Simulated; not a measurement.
The calculation used DFT PBE, scalar-relativistic, plane waves, PAW. All cells share a 420 eV cutoff and Γ-centred k meshes spaced at most about 0.3 Å⁻¹ (2π included). No spin polarisation.

These are static total energies at zero pressure.

Compare these two cells of SnCl₂, each relaxed at this level.

A.

Space group R-3m:H (No. 166). a = 4.307 Å, b = 4.307 Å, c = 19.419 Å, α = 90.00°, β = 90.00°, γ = 120.00°
| atom | site | symmetry | x | y | z |
| --- | --- | --- | --- | --- | --- |
| Sn | 3a | -3m | 0.0000 | 0.0000 | 0.0000 |
| Cl | 6c | 3m | 0.6667 | 0.3333 | 0.0761 |

B.

Space group I4/mmm (No. 139). a = 5.091 Å, b = 5.091 Å, c = 16.032 Å, α = 90.00°, β = 90.00°, γ = 90.00°
| atom | site | symmetry | x | y | z |
| --- | --- | --- | --- | --- | --- |
| Sn | 4e | 4mm | 0.0000 | 0.0000 | 0.2939 |
| Cl | 8g | 2mm. | 0.0000 | 0.5000 | 0.3615 |

Problem. Which form is favoured at zero pressure, and by what margin per atom?

Solution. A is lower, by 130 meV/atom. A has the cadmium chloride type, space group R-3m (No. 166), 34.7 Å³/atom and a gap of 2.34 eV on its mesh; B has space group I4/mmm (No. 139), 34.6 Å³/atom and a gap of 2.30 eV. Counting Cl atoms around Sn (those within 1.25 times the shortest such distance or 1.15 times the sum of covalent radii, 1.27 where that leaves under three; the shortest distance is added where it exceeds 1.18 times the sum of covalent radii), A has Sn 6 from 2.9 Å and B has Sn 4. In A, Sn is surrounded by 6 Cl at 2.89 Å; around Cl lie 3 Sn at 2.89 Å. In B, Sn has 4 Cl at 2.77 Å; Cl is surrounded by 2 Sn at 2.77 Å. Both come from invented guesses. The lowest form computed isn't among them: it has space group Pnma (No. 62), 30.7 Å³/atom, is reached from a cell as deposited in COD and lies 26 meV/atom below the best shown.

Weakly bound directions are ill-defined at this level, which has no dispersion term (R-3m, I4/mmm), and this can change margins and order among such cells. Kohn–Sham gaps at this level usually fall short of measured ones. Cells relaxed within their symmetry can be saddle points. Some candidate types were left out of the draw beforehand, so a known form may be missing.
